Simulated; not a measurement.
# What DFT gives for NiP2

```
Ni P
1.0
     3.15596    2.78365    0.00000
     3.15596   -2.78365    0.00000
    -2.75453    0.00000   -4.85699
Ni P
2 4
Direct
  0.00000 0.00000 0.00000
  0.50000 0.50000 0.50000
  0.31390 0.58370 0.83630
  0.91630 0.18610 0.66370
  0.68610 0.41630 0.16370
  0.08370 0.81390 0.33630
```

Single point with PBE, no spin polarisation. Cutoff 420 eV, PAW datasets, 7×7×5 Γ-centred k mesh, fermi-dirac filling (width 0.0175 eV).

**Formation energy.** -0.38 eV an atom against the elements' usual phases (free molecules for gases, crystals otherwise, with no correction for O₂ or N₂), so it is bound against them; other compounds may still compete. Relaxing would lower it.
**Forces.** The largest is on P4 (and as large on other atoms): 0.33 eV/Å, components (-0.28, -0.13, -0.12). It makes 79° with the line to a nearest neighbour, Ni2 at 2.19 Å.
**Band edges.** Within 0.7 eV of the edges, the states project mainly on Ni d (66 %) and P p (24 %) below the gap and on P p (40 %), Ni d (32 %) and P s (15 %) above it.
**Electronic structure.** The gap is 0.54 eV, direct at the points sampled.
**Charges.** Bader charges in e: Ni +0.13, P -0.07. In the mean Ni gives up most and P takes most.
**Stress.** The pressure is 5.4 GPa (compression positive), so with the atoms held at these fractions the cell would first expand.

Origin: a database entry at a rescaled volume. Caveats: no spin polarisation, so a magnetic state may lie lower.

The run behind this (6 atoms in its input) took 82 s (wall time) on one thread (processor not recorded). Command: `dft run input.yaml --threads 1 --pin off --max-ram 2560MiB --backend cpu --events-out ev --progress --plain --runs-dir out`. The program was a development build.
